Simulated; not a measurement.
# Na2MgSiO4: a short molecular-dynamics run

A trajectory of Na2MgSiO4, a database structure with 16 atoms that was not relaxed first: 40 steps of 1 fs at constant energy, with velocities drawn for 2000 K.

Method: DFT PBE, plane waves, PAW, scalar-relativistic, no spin polarisation.

### 1 The system as given

The cell holds 16 atoms (Mg2Na4O8Si2): a = 7.046 Å, b = 5.508 Å, c = 5.283 Å, α = 90.00°, β = 89.97°, γ = 90.00°.

As a file:

```xyz
16
Lattice="7.0462 0.0000 0.0000 0.0000 5.5084 0.0000 0.0028 0.0000 5.2834" Properties=species:S:1:pos:R:3 pbc="T T T"
O     5.0518    3.3065    2.3008
O     1.5301    2.2019    4.9425
O     1.9591    3.9358    1.6486
O     5.4835    1.5725    4.2903
Mg    0.0000    1.0252    0.0000
Mg    3.5245    4.4832    2.6417
O     6.6122    1.1668    1.9150
O     3.0905    4.3416    4.5566
O     3.9352    0.8567    2.2531
O     0.4135    4.6517    4.8948
Na    3.4884    1.0226    5.2264
Na    7.0101    4.4857    2.5847
Na    5.2866    3.7005    5.2024
Na    1.7622    1.8078    2.5607
Si    1.7452    3.7869    0.0296
Si    5.2697    1.7215    2.6713
```

### 2 Molecular dynamics

Contents of input.yaml:

```yaml
crystal:
  lattice:
    - [7.046175, 0.0, 0.0]
    - [0.0, 5.508371, 0.0]
    - [0.002762, 0.0, 5.283376]
  atoms:
    - { symbol: O, position: [0.71678, 0.60026, 0.43548] }
    - { symbol: O, position: [0.21678, 0.39974, 0.93548] }
    - { symbol: O, position: [0.27791, 0.71452, 0.31204] }
    - { symbol: O, position: [0.77791, 0.28548, 0.81204] }
    - { symbol: Mg, position: [0.0, 0.18612, 0.0] }
    - { symbol: Mg, position: [0.5, 0.81388, 0.5] }
    - { symbol: O, position: [0.93827, 0.21182, 0.36245] }
    - { symbol: O, position: [0.43827, 0.78818, 0.86245] }
    - { symbol: O, position: [0.55832, 0.15553, 0.42645] }
    - { symbol: O, position: [0.05832, 0.84447, 0.92645] }
    - { symbol: Na, position: [0.49469, 0.18565, 0.98922] }
    - { symbol: Na, position: [0.99469, 0.81435, 0.48922] }
    - { symbol: Na, position: [0.7499, 0.6718, 0.98468] }
    - { symbol: Na, position: [0.2499, 0.3282, 0.48468] }
    - { symbol: Si, position: [0.24768, 0.68748, 0.00561] }
    - { symbol: Si, position: [0.74768, 0.31252, 0.50561] }
kpoints:
  mp_grid: { grid: [2, 3, 3] }
magnetization:
  spin_polarized: false
scf:
  occupations: { method: gaussian, width: 0.1 }
hamiltonian:
  pseudopotentials: { kind: paw }
  xc: pbe
basis:
  ecutwfc: 420
md:
  timestep: 1.0
  n_steps: 40
  ensemble: nve
  temperature: 2000.0
  initial_velocities: maxwell_boltzmann
  seed: 616734
```

Run with:

```console
$ dft run input.yaml --threads 2 --pin off --max-ram 2560MiB --backend cpu --events-out ev --progress --plain --runs-dir out
```

Standard output:

```text
Warning: md: disabling space-group detection — thermal motion breaks the input geometry's symmetry, so no spatial operation reduces the k-mesh or symmetrises the density; time reversal is kept, so that k and −k are solved as one point where they differ and the mesh holds both, and exact exchange and, on two spinor components, a DFT+U term hold to it where the run has them: on two components no moment then forms, and a state that bears one, which a typed moment (crystal.atoms[].spin; refused beside efield: under a hybrid functional) reaches, can lie lower, under hf by electronvolts; crystal.symmetry.detect: false (a key that needs symmetry detection or time reversal refuses this as the deck is read) with time_reversal: false beside it drops time reversal too
Warning: RAYON_NUM_THREADS=2 ignored (pool sized by the plan → 2); use --threads N
Engine: dft, aarch64-unknown-linux-gnu
Pseudopotentials: kind: paw
Pseudopotential: O, paw, valence charge 6, recommended cutoff 420 eV (normal), O.paw
Pseudopotential: Mg, paw, valence charge 10, recommended cutoff 420 eV (normal), Mg.paw
Pseudopotential: Na, paw, valence charge 9, recommended cutoff 420 eV (normal), Na.paw
Pseudopotential: Si, paw, valence charge 4, recommended cutoff 420 eV (normal), Si.paw
Functional definition: PBE
  parameter kappa = 0.804
  parameter beta = 0.06672455060314922
  exchange = pbe_x(kappa = kappa, mu = beta*pi^2/3)
  correlation = pbe_c(beta = beta)
Crystal: 16 atoms, lattice volume = 205.063 Å³
Basis set: ecut = 420 eV, 4009 PW (Γ), exchange–correlation on 96×80×72 points (8 copies of the dense FFT grid, shifted against one another)
Bands: 72, of which v1, the nominal top of the filled ones, is band 56 counted from 1 (55 counted from 0)
Symmetry: 1 space group operations
k-points: 10 of 18 (time reversal used)
Non-local potential: O, projectors of the file, l = 0: 2, l = 1: 2, l = 2: 1
Non-local potential: Mg, projectors of the file, l = 0: 3, l = 1: 2, l = 2: 1
Non-local potential: Na, projectors of the file, l = 0: 3, l = 1: 2, l = 2: 1
Non-local potential: Si, projectors of the file, l = 0: 2, l = 1: 2, l = 2: 2
PAW form: soft (Blöchl's): semilocal exchange-correlation on the pseudo side does not see the compensation charge
PAW one-centre angular grid: O, 110 points (default); XC on 64 Gauss nodes
PAW one-centre angular grid: Mg, 110 points (default); XC on 64 Gauss nodes
PAW one-centre angular grid: Na, 110 points (default); XC on 64 Gauss nodes
PAW one-centre angular grid: Si, 110 points (default); XC on 64 Gauss nodes
Initial density: superposition of atomic densities (neutral atoms: chi_scale 0, normalization atom), corrected by the library's trained network
Initial wavefunctions: pseudopotential atomic-orbital guess
Functional: x = pbe(κ = 0.804, μ = 0.2195149727645171), c = pbe(β = 0.06672455060314922)
SCF iter   1: F=—  HF=-15623.752098 eV  |F-HF|=—  |Δ(HF+E_count)|=         —  Δρ=9.07e-4  dr2=7.93e-4  ethr=1.77e-3  ⟨swp⟩=6.0  Hψ=2956  notcnv=0  defer=26
preconditioner: auto → Resta (q_TF=auto, 2.467 Å⁻¹)  ε∞=2.6  [insulator: Δε(μ)=3.906 eV  Ē_g=19.054 eV  σ=0.100 eV  W_gap=1.00  n_scr=52 (ndim 8)  ℏωp=24.3 eV  f_vac=0.107  D(μ)=0.00/eV (n_scr^D=0)  ε∞_Penn≈2.6]
SCF iter   2: F=—  HF=-15623.750284 eV  |F-HF|=—  |Δ(HF+E_count)|=   1.81e-3  Δρ=5.58e-4  dr2=3.47e-4  ethr=7.08e-7  ⟨swp⟩=3.0  Hψ=1726  notcnv=0  defer=41
SCF iter   3: F=—  HF=-15623.750555 eV  |F-HF|=—  |Δ(HF+E_count)|=   2.71e-4  Δρ=2.55e-4  dr2=8.42e-5  ethr=3.10e-7  ⟨swp⟩=2.0  Hψ=851  notcnv=0  defer=41
SCF iter   4: F=—  HF=-15623.751028 eV  |F-HF|=—  |Δ(HF+E_count)|=   4.72e-4  Δρ=8.11e-5  dr2=1.16e-5  ethr=7.52e-8  ⟨swp⟩=2.0  Hψ=1191  notcnv=0  defer=41
SCF iter   5: F=—  HF=-15623.751101 eV  |F-HF|=—  |Δ(HF+E_count)|=   7.31e-5  Δρ=4.32e-5  dr2=3.86e-6  ethr=1.03e-8  ⟨swp⟩=3.0  Hψ=1191  notcnv=0  defer=41
SCF iter   6: F=—  HF=-15623.751102 eV  |F-HF|=—  |Δ(HF+E_count)|=   1.28e-6  Δρ=9.12e-6  dr2=1.55e-7  ethr=3.45e-9  ⟨swp⟩=2.9  Hψ=1167  notcnv=0  defer=41
SCF iter   7: F=—  HF=-15623.751102 eV  |F-HF|=—  |Δ(HF+E_count)|=   1.16e-7  Δρ=5.30e-6  dr2=5.64e-8  ethr=1.38e-10  ⟨swp⟩=2.0  Hψ=1171  notcnv=0  defer=41
SCF iter   8: F=-15623.751102 eV  HF=-15623.751102 eV  |F-HF|=6.57e-9  |Δ(HF+E_count)|=   7.04e-9  Δρ=2.49e-6  dr2=1.25e-8  ethr=1.43e-11  ⟨swp⟩=3.0  Hψ=2550  notcnv=0
SCF 1 converged in 8 iterations: F = -15623.751102 eV  dr2 = 1.25e-8
md step     0: t =     0.00 fs  T =  2000.0 K  F+E_penalty+E_count = -15623.75110199 eV  E_kin = 3.877800 eV  conserved = -15619.87330202 eV  (8 SCF iters)
Initial density: handed on by an earlier stage of this run
Initial wavefunctions: those handed on with the density
iter 1 solved again at ethr=1.20e-5 eV; its pass at ethr=3.10e-3 eV (dr2=1.34e-2 eV) is discarded
SCF iter   1: F=—  HF=-15623.745164 eV  |F-HF|=—  |Δ(HF+E_count)|=         —  Δρ=3.02e-3  dr2=1.42e-2  ethr=1.20e-5  ⟨swp⟩=2.5  Hψ=3521  notcnv=0
preconditioner: auto → Resta (q_TF=auto, 2.467 Å⁻¹)  ε∞=2.6  [insulator: Δε(μ)=3.905 eV  Ē_g=19.047 eV  σ=0.100 eV  W_gap=1.00  n_scr=52 (ndim 8)  ℏωp=24.3 eV  f_vac=0.106  D(μ)=0.00/eV (n_scr^D=0)  ε∞_Penn≈2.6]
SCF iter   2: F=—  HF=-15623.741106 eV  |F-HF|=—  |Δ(HF+E_count)|=   4.06e-3  Δρ=1.48e-3  dr2=3.44e-3  ethr=1.20e-5  ⟨swp⟩=2.9  Hψ=1158  notcnv=0
SCF iter   3: F=—  HF=-15623.740082 eV  |F-HF|=—  |Δ(HF+E_count)|=   1.02e-3  Δρ=7.52e-4  dr2=9.49e-4  ethr=3.08e-6  ⟨swp⟩=2.0  Hψ=1150  notcnv=0
SCF iter   4: F=—  HF=-15623.739843 eV  |F-HF|=—  |Δ(HF+E_count)|=   2.39e-4  Δρ=1.09e-4  dr2=2.44e-5  ethr=8.47e-7  ⟨swp⟩=2.0  Hψ=997  notcnv=0
SCF iter   5: F=—  HF=-15623.740111 eV  |F-HF|=—  |Δ(HF+E_count)|=   2.68e-4  Δρ=7.02e-5  dr2=7.71e-6  ethr=2.17e-8  ⟨swp⟩=2.0  Hψ=1150  notcnv=0
SCF iter   6: F=—  HF=-15623.740179 eV  |F-HF|=—  |Δ(HF+E_count)|=   6.74e-5  Δρ=1.57e-5  dr2=4.21e-7  ethr=6.88e-9  ⟨swp⟩=2.1  Hψ=1024  notcnv=0
SCF iter   7: F=—  HF=-15623.740179 eV  |F-HF|=—  |Δ(HF+E_count)|=   2.74e-7  Δρ=3.78e-6  dr2=2.57e-8  ethr=3.76e-10  ⟨swp⟩=2.0  Hψ=1139  notcnv=0
SCF iter   8: F=-15623.740179 eV  HF=-15623.740179 eV  |F-HF|=4.50e-9  |Δ(HF+E_count)|=   1.45e-8  Δρ=2.53e-6  dr2=1.03e-8  ethr=1.43e-11  ⟨swp⟩=4.0  Hψ=2320  notcnv=0
SCF 2 converged in 8 iterations: F = -15623.740179 eV  dr2 = 1.03e-8
md step     1: t =     1.00 fs  T =  1994.3 K  F+E_penalty+E_count = -15623.74017883 eV  E_kin = 3.866804 eV  conserved = -15619.87337497 eV  (8 SCF iters)
iter 1 solved again at ethr=1.21e-5 eV; its pass at ethr=3.10e-3 eV (dr2=1.36e-2 eV) is discarded
SCF iter   1: F=—  HF=-15623.685638 eV  |F-HF|=—  |Δ(HF+E_count)|=         —  Δρ=3.03e-3  dr2=1.41e-2  ethr=1.21e-5  ⟨swp⟩=2.6  Hψ=3571  notcnv=0
preconditioner: auto → Resta (q_TF=auto, 2.467 Å⁻¹)  ε∞=2.6  [insulator: Δε(μ)=3.899 eV  Ē_g=19.036 eV  σ=0.100 eV  W_gap=1.00  n_scr=52 (ndim 8)  ℏωp=24.3 eV  f_vac=0.107  D(μ)=0.00/eV (n_scr^D=0)  ε∞_Penn≈2.6]
SCF iter   2: F=—  HF=-15623.681609 eV  |F-HF|=—  |Δ(HF+E_count)|=   4.03e-3  Δρ=1.48e-3  dr2=3.42e-3  ethr=1.21e-5  ⟨swp⟩=2.8  Hψ=1150  notcnv=0
```

### 3 More of the same log

Output, continued:

```text
SCF iter   3: F=—  HF=-15623.680598 eV  |F-HF|=—  |Δ(HF+E_count)|=   1.01e-3  Δρ=7.56e-4  dr2=9.63e-4  ethr=3.05e-6  ⟨swp⟩=2.0  Hψ=1142  notcnv=0
SCF iter   4: F=—  HF=-15623.680351 eV  |F-HF|=—  |Δ(HF+E_count)|=   2.46e-4  Δρ=1.09e-4  dr2=2.44e-5  ethr=8.60e-7  ⟨swp⟩=2.0  Hψ=999  notcnv=0
SCF iter   5: F=—  HF=-15623.680569 eV  |F-HF|=—  |Δ(HF+E_count)|=   2.17e-4  Δρ=7.05e-5  dr2=7.78e-6  ethr=2.18e-8  ⟨swp⟩=2.0  Hψ=1153  notcnv=0
SCF iter   6: F=—  HF=-15623.680642 eV  |F-HF|=—  |Δ(HF+E_count)|=   7.27e-5  Δρ=1.59e-5  dr2=4.29e-7  ethr=6.94e-9  ⟨swp⟩=2.0  Hψ=1020  notcnv=0
SCF iter   7: F=—  HF=-15623.680642 eV  |F-HF|=—  |Δ(HF+E_count)|=   2.78e-7  Δρ=3.67e-6  dr2=2.45e-8  ethr=3.83e-10  ⟨swp⟩=2.0  Hψ=1153  notcnv=0
SCF iter   8: F=-15623.680642 eV  HF=-15623.680642 eV  |F-HF|=4.89e-9  |Δ(HF+E_count)|=   1.52e-8  Δρ=2.55e-6  dr2=1.07e-8  ethr=1.43e-11  ⟨swp⟩=4.0  Hψ=2320  notcnv=0
SCF 3 converged in 8 iterations: F = -15623.680642 eV  dr2 = 1.07e-8
md step     2: t =     2.00 fs  T =  1963.7 K  F+E_penalty+E_count = -15623.68064181 eV  E_kin = 3.807418 eV  conserved = -15619.87322396 eV  (8 SCF iters)
[... from here on, the SCF cycles and remarks between the steps are left out ...]
md step     3: t =     3.00 fs  T =  1909.5 K  F+E_penalty+E_count = -15623.57522351 eV  E_kin = 3.702367 eV  conserved = -15619.87285646 eV  (8 SCF iters)
md step     4: t =     4.00 fs  T =  1835.0 K  F+E_penalty+E_count = -15623.43009634 eV  E_kin = 3.557794 eV  conserved = -15619.87230267 eV  (8 SCF iters)
md step     5: t =     5.00 fs  T =  1744.7 K  F+E_penalty+E_count = -15623.25436328 eV  E_kin = 3.382744 eV  conserved = -15619.87161889 eV  (4 SCF iters)
md step     6: t =     6.00 fs  T =  1644.4 K  F+E_penalty+E_count = -15623.05913648 eV  E_kin = 3.188251 eV  conserved = -15619.87088531 eV  (3 SCF iters)
md step     7: t =     7.00 fs  T =  1540.1 K  F+E_penalty+E_count = -15622.85627742 eV  E_kin = 2.986086 eV  conserved = -15619.87019178 eV  (3 SCF iters)
md step     8: t =     8.00 fs  T =  1437.6 K  F+E_penalty+E_count = -15622.65700865 eV  E_kin = 2.787393 eV  conserved = -15619.86961606 eV  (4 SCF iters)
md step     9: t =     9.00 fs  T =  1341.7 K  F+E_penalty+E_count = -15622.47069941 eV  E_kin = 2.601493 eV  conserved = -15619.86920652 eV  (3 SCF iters)
md step    10: t =    10.00 fs  T =  1255.9 K  F+E_penalty+E_count = -15622.30410337 eV  E_kin = 2.435132 eV  conserved = -15619.86897181 eV  (8 SCF iters)
md step    11: t =    11.00 fs  T =  1182.3 K  F+E_penalty+E_count = -15622.16117215 eV  E_kin = 2.292283 eV  conserved = -15619.86888889 eV  (4 SCF iters)
md step    12: t =    12.00 fs  T =  1121.5 K  F+E_penalty+E_count = -15622.04336419 eV  E_kin = 2.174443 eV  conserved = -15619.86892103 eV  (4 SCF iters)
md step    13: t =    13.00 fs  T =  1073.4 K  F+E_penalty+E_count = -15621.95022243 eV  E_kin = 2.081193 eV  conserved = -15619.86902983 eV  (3 SCF iters)
md step    14: t =    14.00 fs  T =  1037.1 K  F+E_penalty+E_count = -15621.87997764 eV  E_kin = 2.010792 eV  conserved = -15619.86918583 eV  (3 SCF iters)
md step    15: t =    15.00 fs  T =  1011.2 K  F+E_penalty+E_count = -15621.83002009 eV  E_kin = 1.960648 eV  conserved = -15619.86937241 eV  (3 SCF iters)
md step    16: t =    16.00 fs  T =   994.2 K  F+E_penalty+E_count = -15621.79719914 eV  E_kin = 1.927618 eV  conserved = -15619.86958142 eV  (4 SCF iters)
md step    17: t =    17.00 fs  T =   984.2 K  F+E_penalty+E_count = -15621.77799563 eV  E_kin = 1.908188 eV  conserved = -15619.86980719 eV  (3 SCF iters)
md step    18: t =    18.00 fs  T =   979.2 K  F+E_penalty+E_count = -15621.76864444 eV  E_kin = 1.898601 eV  conserved = -15619.87004365 eV  (4 SCF iters)
md step    19: t =    19.00 fs  T =   977.4 K  F+E_penalty+E_count = -15621.76527222 eV  E_kin = 1.894992 eV  conserved = -15619.87028064 eV  (3 SCF iters)
md step    20: t =    20.00 fs  T =   976.6 K  F+E_penalty+E_count = -15621.76408580 eV  E_kin = 1.893583 eV  conserved = -15619.87050284 eV  (8 SCF iters)
md step    21: t =    21.00 fs  T =   975.3 K  F+E_penalty+E_count = -15621.76161359 eV  E_kin = 1.890923 eV  conserved = -15619.87069108 eV  (4 SCF iters)
md step    22: t =    22.00 fs  T =   971.8 K  F+E_penalty+E_count = -15621.75497433 eV  E_kin = 1.884146 eV  conserved = -15619.87082847 eV  (4 SCF iters)
md step    23: t =    23.00 fs  T =   965.1 K  F+E_penalty+E_count = -15621.74213227 eV  E_kin = 1.871230 eV  conserved = -15619.87090200 eV  (3 SCF iters)
md step    24: t =    24.00 fs  T =   954.8 K  F+E_penalty+E_count = -15621.72209707 eV  E_kin = 1.851194 eV  conserved = -15619.87090263 eV  (3 SCF iters)
md step    25: t =    25.00 fs  T =   940.8 K  F+E_penalty+E_count = -15621.69503910 eV  E_kin = 1.824211 eV  conserved = -15619.87082824 eV  (4 SCF iters)
md step    26: t =    26.00 fs  T =   924.0 K  F+E_penalty+E_count = -15621.66230328 eV  E_kin = 1.791620 eV  conserved = -15619.87068324 eV  (4 SCF iters)
md step    27: t =    27.00 fs  T =   905.6 K  F+E_penalty+E_count = -15621.62630830 eV  E_kin = 1.755827 eV  conserved = -15619.87048131 eV  (3 SCF iters)
md step    28: t =    28.00 fs  T =   887.1 K  F+E_penalty+E_count = -15621.59031267 eV  E_kin = 1.720066 eV  conserved = -15619.87024620 eV  (3 SCF iters)
md step    29: t =    29.00 fs  T =   870.6 K  F+E_penalty+E_count = -15621.55802521 eV  E_kin = 1.688013 eV  conserved = -15619.87001211 eV  (3 SCF iters)
md step    30: t =    30.00 fs  T =   857.8 K  F+E_penalty+E_count = -15621.53305745 eV  E_kin = 1.663236 eV  conserved = -15619.86982146 eV  (8 SCF iters)
md step    31: t =    31.00 fs  T =   850.2 K  F+E_penalty+E_count = -15621.51826633 eV  E_kin = 1.648549 eV  conserved = -15619.86971710 eV  (4 SCF iters)
md step    32: t =    32.00 fs  T =   848.6 K  F+E_penalty+E_count = -15621.51510001 eV  E_kin = 1.645368 eV  conserved = -15619.86973223 eV  (4 SCF iters)
md step    33: t =    33.00 fs  T =   852.7 K  F+E_penalty+E_count = -15621.52310606 eV  E_kin = 1.653226 eV  conserved = -15619.86988002 eV  (3 SCF iters)
md step    34: t =    34.00 fs  T =   861.1 K  F+E_penalty+E_count = -15621.53974697 eV  E_kin = 1.669598 eV  conserved = -15619.87014912 eV  (3 SCF iters)
md step    35: t =    35.00 fs  T =   871.7 K  F+E_penalty+E_count = -15621.56060572 eV  E_kin = 1.690103 eV  conserved = -15619.87050262 eV  (4 SCF iters)
md step    36: t =    36.00 fs  T =   881.5 K  F+E_penalty+E_count = -15621.57996566 eV  E_kin = 1.709081 eV  conserved = -15619.87088432 eV  (3 SCF iters)
md step    37: t =    37.00 fs  T =   887.3 K  F+E_penalty+E_count = -15621.59166523 eV  E_kin = 1.720433 eV  conserved = -15619.87123271 eV  (3 SCF iters)
md step    38: t =    38.00 fs  T =   886.4 K  F+E_penalty+E_count = -15621.59007385 eV  E_kin = 1.718584 eV  conserved = -15619.87148973 eV  (3 SCF iters)
md step    39: t =    39.00 fs  T =   876.5 K  F+E_penalty+E_count = -15621.57101957 eV  E_kin = 1.699411 eV  conserved = -15619.87160846 eV  (3 SCF iters)
iter 1 solved again at ethr=6.98e-6 eV; its pass at ethr=3.10e-3 eV (dr2=7.81e-3 eV) is discarded
SCF iter   1: F=—  HF=-15621.534690 eV  |F-HF|=—  |Δ(HF+E_count)|=         —  Δρ=2.03e-3  dr2=6.91e-3  ethr=6.98e-6  ⟨swp⟩=2.3  Hψ=3620  notcnv=0
preconditioner: auto → Resta (q_TF=auto, 2.467 Å⁻¹)  ε∞=2.6  [insulator: Δε(μ)=3.592 eV  Ē_g=19.004 eV  σ=0.100 eV  W_gap=1.00  n_scr=52 (ndim 8)  ℏωp=24.3 eV  f_vac=0.119  D(μ)=0.00/eV (n_scr^D=0)  ε∞_Penn≈2.6]
SCF iter   2: F=—  HF=-15621.532759 eV  |F-HF|=—  |Δ(HF+E_count)|=   1.93e-3  Δρ=9.36e-4  dr2=1.41e-3  ethr=6.17e-6  ⟨swp⟩=2.0  Hψ=926  notcnv=0
SCF iter   3: F=—  HF=-15621.532376 eV  |F-HF|=—  |Δ(HF+E_count)|=   3.83e-4  Δρ=4.22e-4  dr2=2.96e-4  ethr=1.25e-6  ⟨swp⟩=2.0  Hψ=980  notcnv=0
SCF iter   4: F=—  HF=-15621.532308 eV  |F-HF|=—  |Δ(HF+E_count)|=   6.85e-5  Δρ=8.06e-5  dr2=1.50e-5  ethr=2.65e-7  ⟨swp⟩=2.0  Hψ=980  notcnv=0
SCF iter   5: F=—  HF=-15621.532511 eV  |F-HF|=—  |Δ(HF+E_count)|=   2.03e-4  Δρ=5.40e-5  dr2=4.68e-6  ethr=1.34e-8  ⟨swp⟩=2.0  Hψ=1260  notcnv=0
SCF iter   6: F=—  HF=-15621.532510 eV  |F-HF|=—  |Δ(HF+E_count)|=   6.44e-7  Δρ=1.30e-5  dr2=2.65e-7  ethr=4.18e-9  ⟨swp⟩=2.0  Hψ=1032  notcnv=0
SCF iter   7: F=—  HF=-15621.532510 eV  |F-HF|=—  |Δ(HF+E_count)|=   2.10e-7  Δρ=5.28e-6  dr2=4.36e-8  ethr=2.36e-10  ⟨swp⟩=2.0  Hψ=1160  notcnv=0
SCF iter   8: F=-15621.532510 eV  HF=-15621.532510 eV  |F-HF|=1.02e-9  |Δ(HF+E_count)|=   3.11e-9  Δρ=1.66e-6  dr2=3.92e-9  ethr=1.43e-11  ⟨swp⟩=4.0  Hψ=2320  notcnv=0
SCF 41 converged in 8 iterations: F = -15621.532510 eV  dr2 = 3.92e-9
md step    40: t =    40.00 fs  T =   856.6 K  F+E_penalty+E_count = -15621.53251024 eV  E_kin = 1.660948 eV  conserved = -15619.87156217 eV  (8 SCF iters)
SCF converged after 8 iterations
Free energy (F): -15621.532510 eV
Harris-Foulkes:  -15621.532510 eV  (|F-HF|=1.02e-9)
Internal energy: -15621.532510 eV  (E = F + TS)
E sigma→0 (E₀):  -15621.532510 eV
Fermi energy:    5.601589 eV
--- Per-component energies (eV) ---
  E_band       = -1608.078439
  E_kinetic    = 2157.697974
  E_local      = -11428.916823  (includes V_loc(G=0)·N_el)
  E_nonlocal   = 1085.425541
  E_hartree    = 4112.029804
  E_xc         = -929.044564
  E_vxc        = -1140.875586  (∫ρ·V_xc dr)
  E_paw        = -3929.686336  (= ΣΔE_a)
  E_vpaw       = -505.488374  (= ΣTr[D̂ρ^β])
  E_aug_tail   = 0.019822  (compensation charges beyond the density's cutoff)
  E_ewald      = -6689.057928
  E_smearing   = -0.000000  (= −TS)
  E_closure    = 0.000000  (closes the sum)
  Σ components = -15621.532510   (vs F -15621.532510, Δ=0.00e0)
--- Forces (eV/Å), atoms counted from 1 ---
  atom   1  O     -0.27993549     0.35750136    -0.02578998
  atom   2  O     -0.51775943     0.47797690     0.26799906
  atom   3  O      1.31856893     1.10678718     1.44741407
  atom   4  O     -1.17517014     0.78824648    -0.24061340
  atom   5  Mg     0.11310178     1.30203874    -1.45129359
  atom   6  Mg    -0.56874375    -0.51735663    -0.95644694
  atom   7  O      0.25695426     0.24771540     0.58504766
  atom   8  O     -0.34601385     0.31831455     0.37865876
  atom   9  O     -1.98026965    -1.22148428    -0.03784987
  atom  10  O      0.23768123    -0.64952295    -0.65112512
  atom  11  Na     1.09949655    -0.12998748     0.70721353
  atom  12  Na     0.74371551     0.77405882    -0.71911215
  atom  13  Na     0.50111412     0.31117938     0.69828124
  atom  14  Na     0.46926338    -0.33206890     0.07477877
  atom  15  Si    -0.30467313    -2.87444862    -1.25810521
  atom  16  Si     0.43267111     0.04112073     1.18096967
  max |Σ_I F_I| component: 7.07e-5 eV/Å
--- MD trajectory: 40 steps, t = 0.0 → 40.0 fs ---
  final state: T = 856.6 K   F+E_penalty+E_count = -15621.53251024 eV   E_kin = 1.660948 eV
  conserved energy: peak-to-peak 4.486e-3 eV (2.804e-4 eV/atom) over 40.0 fs
```

It took 2.8 min on 2 threads of Arm Neoverse V1, shared host; peak memory 0.57 GiB.

(Part 1 of 2 ends here.)
